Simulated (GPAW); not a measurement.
**MnPt: band structure with PBE**

Crystal: MnPt.

```
CELL_PARAMETERS angstrom
2.83000 0.00000 0.00000
0.00000 2.83000 0.00000
0.00000 0.00000 3.66000
ATOMIC_POSITIONS crystal
Pt 0.50000 0.50000 0.50000
Mn 0.00000 0.00000 0.00000
```

```
Program             : GPAW 26.7.0
Task                : band structure
Functional          : PBE
Potentials or basis : GPAW PAW data sets (gpaw-data 1.2.1)
Cutoff              : 600 eV
Basis               : pw
k mesh              : 9 × 9 × 7
Occupations         : fermi-dirac, width 0.05 eV
Spin                : collinear spin, ferromagnetic start
Starting moments    : [0.0, 4.0] μB
Maxiter             : 150
Band path           : GXMGZRAZ,XR,MA
Band points         : 100
```

```
Pressure                : 4.5 GPa
Band gap along the path : none (metal or under the smearing width)
Net moment              : 4.12 μB per cell
Site moments            : Pt +0.35; Mn +3.61 μB
```

Stress tensor (GPa, compression positive):
```
5.80 0.00 0.00
0.00 5.80 0.00
0.00 0.00 1.92
```

Levels at the corners of the path, in eV from the Fermi level:
Spin up:
```tsv
point	band 13	band 14	band 15	band 16	band 17	band 18	band 19	band 20
Γ	-2.63	-1.99	-1.34	-0.44	-0.08	-0.08	2.91	10.34
X	-2.95	-2.68	-2.12	-1.80	-1.62	0.31	1.33	10.98
M	-0.82	-0.42	0.02	0.07	0.07	1.05	1.05	6.75
Γ	-2.63	-1.99	-1.34	-0.44	-0.08	-0.08	2.91	10.34
Z	-2.33	-2.33	-1.90	-1.85	-1.85	-1.38	-1.12	15.09
R	-2.56	-0.95	-0.74	-0.49	-0.44	-0.30	-0.21	4.48
A	-3.17	-1.72	-1.69	-0.90	0.03	6.85	6.85	7.16
Z	-2.33	-2.33	-1.90	-1.85	-1.85	-1.38	-1.12	15.09
X	-2.95	-2.68	-2.12	-1.80	-1.62	0.31	1.33	10.98
R	-2.56	-0.95	-0.74	-0.49	-0.44	-0.30	-0.21	4.48
M	-0.82	-0.42	0.02	0.07	0.07	1.05	1.05	6.75
A	-3.17	-1.72	-1.69	-0.90	0.03	6.85	6.85	7.16
```
Spin down:
```
point  band 11  band 12  band 13  band 14  band 15  band 16  band 17  band 18
    Γ    -2.34    -2.34    -1.09     0.47     1.68     2.55     2.65     2.65
    X    -3.14    -2.49    -1.59    -0.24     0.12     1.25     1.72     1.78
    M    -4.54     0.43     1.43     1.49     1.49     2.75     2.75     2.79
    Γ    -2.34    -2.34    -1.09     0.47     1.68     2.55     2.65     2.65
    Z    -2.15    -2.10    -2.10    -0.92    -0.30     1.39     1.39     1.55
    R    -2.42    -2.34    -0.30    -0.26     0.83     0.88     2.45     2.60
    A    -1.48    -1.47    -0.78    -0.78     0.44     2.13     3.13     7.24
    Z    -2.15    -2.10    -2.10    -0.92    -0.30     1.39     1.39     1.55
    X    -3.14    -2.49    -1.59    -0.24     0.12     1.25     1.72     1.78
    R    -2.42    -2.34    -0.30    -0.26     0.83     0.88     2.45     2.60
    M    -4.54     0.43     1.43     1.49     1.49     2.75     2.75     2.79
    A    -1.48    -1.47    -0.78    -0.78     0.44     2.13     3.13     7.24
```

Wall time 2.1 min on 1 thread of Arm Neoverse V1, on a shared host, peak memory 0.38 GiB.

Caveat: spin-orbit coupling is left out, which moves the levels of the heavy elements.
